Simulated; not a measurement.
A run of the program is set up as follows.

The input input.yaml:

```yaml
crystal:
  lattice:
    - [6.6350096902, -1.9927788869, 0.0]
    - [6.6350096902, 1.9927788869, 0.0]
    - [-2.0763673399, 0.0, 6.7443524632]
  atoms:
    - { symbol: Zr, position: [0.89897747, 0.89897747, 0.78825002] }
    - { symbol: Zr, position: [0.80723488, 0.80723488, 0.21204798] }
    - { symbol: Zr, position: [0.19276512, 0.19276512, 0.78795202] }
    - { symbol: Zr, position: [0.10102253, 0.10102253, 0.21174998] }
    - { symbol: O, position: [0.94100373, 0.94100373, 0.12188958] }
    - { symbol: O, position: [0.35592178, 0.35592178, 0.79074856] }
    - { symbol: O, position: [0.8701711, 0.8701711, 0.49545385] }
    - { symbol: O, position: [0.73976128, 0.73976128, 0.85403221] }
    - { symbol: O, position: [0.26023872, 0.26023872, 0.14596779] }
    - { symbol: O, position: [0.1298289, 0.1298289, 0.50454615] }
    - { symbol: O, position: [0.64407822, 0.64407822, 0.20925144] }
    - { symbol: O, position: [0.05899627, 0.05899627, 0.87811042] }
hamiltonian:
  xc: pbe
  pseudopotentials: { kind: paw }
kpoints:
  mp_grid: { grid: [10, 10, 6] }
scf:
  occupations: { method: fermi_dirac, width: 0.05 }
output:
  forces: true
  stress: true
  eigenvalues: true
```

Potentials or basis: built-in PAW.

Run with:

```console
$ dft run input.yaml --threads 4 --pin off --max-ram 11264MiB --backend cpu --events-out ev --progress --plain --runs-dir out
```

Task: Estimate the largest force.

Result: 0.086 eV/Å.

Task: Predict the pressure.

Result: 2.5 GPa.

Task: Estimate the band gap on the k mesh.

Result: 4.43 eV, indirect (least direct gap 4.64 eV).

Stress tensor (GPa, compression positive):
```
 2.41  0.00 -0.06
 0.00  2.53  0.00
-0.06  0.00  2.67
```

Caveat: the pressure holds a Pulay correction of +0.6 GPa for the finite cutoff. As with any semilocal functional, this PBE gap is likely too small.

The PBE single point behind this (12 atoms in its input) took 22 s of wall time on 4 threads of Arm Neoverse V2, with a peak memory of 1.4 GiB. The host was shared with other jobs. The program was a development build.
